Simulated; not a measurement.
**WS2: the effect of functional**

WS2, a slab with vacuum:

```
W S
1.0
     3.18295    0.00000    0.00000
    -1.59148    2.75652    0.00000
     0.00000    0.00000   28.53222
W S
3 6
Direct
  0.66667 0.33333 0.43436
  0.66667 0.33333 0.88553
  0.00000 0.00000 0.65929
  0.66667 0.33333 0.60463
  0.00000 0.00000 0.37971
  0.00000 0.00000 0.83085
  0.66667 0.33333 0.71395
  0.00000 0.00000 0.48903
  0.00000 0.00000 0.94019
```

Alike in all runs:

| Item | Value |
| --- | --- |
| Program | unnamed code |
| Task | band structure |
| Potentials or basis | all-electron LAPW, scalar-relativistic |
| Basis error allowed | 0.002 eV/atom |
| k mesh | 10 × 10 × 1 |
| Occupations | fermi-dirac, width 0.05 eV |
| Spin | no spin polarisation |

```tsv
functional	cutoff	gap on the mesh (eV)	largest force (eV/Å)
LDA	260 eV (chosen from the basis error)	1.40	0.40
PBEsol	259 eV (chosen from the basis error)	?	?
r2SCAN	259 eV (chosen from the basis error)	1.59	0.03
```

**Question.** What does the run with functional PBEsol give?

**Answer.** gap on the mesh 1.44 eV; largest force 0.12 eV/Å.

Caveats: spin-orbit coupling is left out, which moves the levels of the heavy elements.

A k mesh can miss the band edges.

Runs at the PBE level aren't shown here.

Wall-clock times with 9 atoms in the input: PBEsol band structure, 36 s; LDA band structure, 38 s; r2SCAN band structure, 38 s. They ran on 8 threads of Intel Xeon 6975P-C (Granite Rapids). This isn't a like-for-like benchmark. The hosts were shared with other jobs. The program was a development build.
